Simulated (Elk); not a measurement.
**CsBr in Elk: convergence with k mesh**

Crystal: CsBr.

```
Cs Br
1.0
     0.00000    3.66104    3.66104
     3.66104    0.00000    3.66104
     3.66104    3.66104    0.00000
Cs Br
1 1
Direct
  0.00000 0.00000 0.00000
  0.50000 0.50000 0.50000
```

The cell comes from a database or a generator and needn't be the stable form of this composition.

```yaml
Program: Elk 11.2.3 (patched build)
Task: convergence study
Functional: PBEsol
Potentials_or_basis: APW+lo
rgkmax: 8
k_mesh: 1 × 1 × 1
Occupations: fermi-dirac, width 0.05 eV
Spin: no spin polarisation
```

These are the settings of the first run; the series varies k mesh, with any setting tied to it.

Hardware: 4 threads of Arm Neoverse V2, with other jobs on the host.

| k mesh | energy less the tightest run, at zero smearing (meV/atom) | gap on the mesh (eV) | SCF cycles | CPU time (s) | peak memory (GiB) |
| --- | --- | --- | --- | --- | --- |
| 1 × 1 × 1 | 1049.46 | 3.769 | 18 | 8 | 0.16 |
| 2 × 2 × 2 | 15.40 | 4.214 | 17 | 9.8 | 0.18 |
| 3 × 3 × 3 | 1.12 | 4.230 | 17 | 11 | 0.17 |
| 4 × 4 × 4 | -0.06 | 4.231 | 17 | 15 | 0.17 |
| 5 × 5 × 5 | -0.31 | 4.231 | 17 | 17 | 0.17 |
| 6 × 6 × 6 | -0.10 | 4.231 | 17 | 23 | 0.17 |
| 7 × 7 × 7 | 0.10 | 4.231 | 17 | 27 | 0.18 |
| 9 × 9 × 9 | 0.00 | 4.231 | 17 | 43 | 0.18 |

Against the tightest run, the energy stays within 1 meV/atom from 4 × 4 × 4 on; the gap on the mesh stays within 0.01 eV from 3 × 3 × 3 on. Meshes of other sizes hit other points, so gaps and Fermi surfaces needn't settle smoothly. The tightest run that finished is the yardstick and may itself not be fully converged.

Caveat, for the tightest run too: spin-orbit coupling is left out, which moves the levels of the heavy elements; an odd mesh through Γ misses points on the zone boundary, where band edges often lie.
